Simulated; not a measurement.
## NiSe: levels along high-symmetry lines

```
Ni Se
1.0
     3.66130    0.00000    0.00000
    -1.83065    3.17078    0.00000
     0.00000    0.00000    5.35620
Ni Se
2 2
Cartesian
  0.0000 0.0000 0.0000
  0.0000 0.0000 2.6781
  0.0000 2.1139 1.3391
  1.8307 1.0569 4.0171
```

Atom numbers follow the list: Ni1, Ni2, Se3, Se4.

The cell is COD entry 9008904, as deposited and not checked against the literature; nothing was relaxed.

The calculation used DFT, PBE, all-electron LAPW, scalar-relativistic.

The runs use a Γ-centred 13×13×8 k mesh, Fermi–Dirac smearing of 0.08 eV, basis error target 1 meV/atom, spin-polarised from start moments Ni1 1.5, Ni2 1.5 μB (the moments died away, and the run ended non-magnetic).

Points in fractions of the reciprocal vectors of this cell: Γ (0, 0, 0), M (0.5, 0, 0), K (0.333, 0.333, 0), A (0, 0, 0.5), L (0.5, 0, 0.5), H (0.333, 0.333, 0.5). The path joins them by straight lines in the order Γ–M–K–Γ–A–L–H–A–L; legs that retrace an earlier one aren't tabulated. Energies are in eV from the Fermi level.

**Question.** Metal or insulator at this level of theory?

**Answer.** No gap opens: metallic or semimetallic.

**Question.** Tabulate bands 40 to 45, counted from the lowest band of the run, along the path.

**Answer.** 
```json
{"k (1/Å)": "0.00", "point": "Γ", "band 40": "-1.27", "band 41": "-0.24", "band 42": "-0.03", "band 43": "1.53", "band 44": "1.53", "band 45": "3.01"}
{"k (1/Å)": "0.25", "point": "", "band 40": "-1.19", "band 41": "-0.29", "band 42": "0.33", "band 43": "0.75", "band 44": "1.47", "band 45": "4.02"}
{"k (1/Å)": "0.50", "point": "", "band 40": "-1.27", "band 41": "-0.47", "band 42": "-0.19", "band 43": "0.75", "band 44": "1.52", "band 45": "4.38"}
{"k (1/Å)": "0.74", "point": "", "band 40": "-1.27", "band 41": "-0.91", "band 42": "-0.74", "band 43": "0.71", "band 44": "1.69", "band 45": "4.16"}
{"k (1/Å)": "0.99", "point": "M", "band 40": "-1.26", "band 41": "-1.21", "band 42": "-0.86", "band 43": "0.62", "band 44": "1.77", "band 45": "4.26"}
{"k (1/Å)": "1.13", "point": "", "band 40": "-1.26", "band 41": "-1.22", "band 42": "-0.78", "band 43": "0.53", "band 44": "1.29", "band 45": "4.16"}
{"k (1/Å)": "1.28", "point": "", "band 40": "-1.27", "band 41": "-1.24", "band 42": "-0.58", "band 43": "0.24", "band 44": "0.53", "band 45": "3.32"}
{"k (1/Å)": "1.42", "point": "", "band 40": "-1.28", "band 41": "-1.07", "band 42": "-0.39", "band 43": "-0.22", "band 44": "-0.02", "band 45": "2.84"}
{"k (1/Å)": "1.56", "point": "K", "band 40": "-1.31", "band 41": "-0.70", "band 42": "-0.70", "band 43": "-0.27", "band 44": "-0.27", "band 45": "2.69"}
{"k (1/Å)": "1.85", "point": "", "band 40": "-1.29", "band 41": "-0.88", "band 42": "-0.09", "band 43": "-0.07", "band 44": "0.17", "band 45": "3.20"}
{"k (1/Å)": "2.13", "point": "", "band 40": "-1.28", "band 41": "-0.51", "band 42": "0.31", "band 43": "0.44", "band 44": "0.72", "band 45": "4.76"}
{"k (1/Å)": "2.42", "point": "", "band 40": "-1.16", "band 41": "-0.30", "band 42": "0.42", "band 43": "0.76", "band 44": "1.23", "band 45": "4.38"}
{"k (1/Å)": "2.71", "point": "Γ", "band 40": "-1.27", "band 41": "-0.24", "band 42": "-0.03", "band 43": "1.53", "band 44": "1.53", "band 45": "3.01"}
{"k (1/Å)": "2.85", "point": "", "band 40": "-0.84", "band 41": "-0.45", "band 42": "-0.37", "band 43": "1.48", "band 44": "1.48", "band 45": "3.17"}
{"k (1/Å)": "3.00", "point": "", "band 40": "-0.69", "band 41": "-0.29", "band 42": "-0.29", "band 43": "1.34", "band 44": "1.34", "band 45": "3.59"}
{"k (1/Å)": "3.15", "point": "", "band 40": "-1.08", "band 41": "0.25", "band 42": "0.25", "band 43": "1.09", "band 44": "1.09", "band 45": "4.15"}
{"k (1/Å)": "3.29", "point": "A", "band 40": "-1.44", "band 41": "0.72", "band 42": "0.72", "band 43": "0.72", "band 44": "0.72", "band 45": "4.64"}
{"k (1/Å)": "3.54", "point": "", "band 40": "-1.24", "band 41": "0.15", "band 42": "0.15", "band 43": "0.57", "band 44": "0.57", "band 45": "5.07"}
{"k (1/Å)": "3.79", "point": "", "band 40": "-1.03", "band 41": "-0.35", "band 42": "-0.35", "band 43": "0.22", "band 44": "0.22", "band 45": "4.42"}
{"k (1/Å)": "4.04", "point": "", "band 40": "-1.33", "band 41": "-0.11", "band 42": "-0.11", "band 43": "0.07", "band 44": "0.07", "band 45": "3.77"}
{"k (1/Å)": "4.28", "point": "L", "band 40": "-1.47", "band 41": "-0.27", "band 42": "-0.27", "band 43": "0.35", "band 44": "0.35", "band 45": "3.51"}
{"k (1/Å)": "4.43", "point": "", "band 40": "-1.49", "band 41": "-0.57", "band 42": "-0.57", "band 43": "0.72", "band 44": "0.72", "band 45": "3.75"}
{"k (1/Å)": "4.57", "point": "", "band 40": "-1.48", "band 41": "-0.88", "band 42": "-0.88", "band 43": "1.17", "band 44": "1.17", "band 45": "4.38"}
{"k (1/Å)": "4.71", "point": "", "band 40": "-1.38", "band 41": "-1.06", "band 42": "-1.06", "band 43": "1.45", "band 44": "1.45", "band 45": "5.12"}
{"k (1/Å)": "4.86", "point": "H", "band 40": "-1.31", "band 41": "-1.14", "band 42": "-1.14", "band 43": "1.56", "band 44": "1.56", "band 45": "5.54"}
{"k (1/Å)": "5.14", "point": "", "band 40": "-1.49", "band 41": "-0.96", "band 42": "-0.96", "band 43": "1.14", "band 44": "1.14", "band 45": "5.20"}
{"k (1/Å)": "5.43", "point": "", "band 40": "-0.97", "band 41": "-0.83", "band 42": "-0.83", "band 43": "0.48", "band 44": "0.48", "band 45": "5.11"}
{"k (1/Å)": "5.71", "point": "", "band 40": "-1.19", "band 41": "0.00", "band 42": "0.00", "band 43": "0.53", "band 44": "0.53", "band 45": "5.20"}
{"k (1/Å)": "6.00", "point": "A", "band 40": "-1.44", "band 41": "0.72", "band 42": "0.72", "band 43": "0.72", "band 44": "0.72", "band 45": "4.64"}
```

Time and hardware: the run behind this (4 atoms in its input) took 1.7 min of wall time on one thread (processor not recorded). The program was a development build.
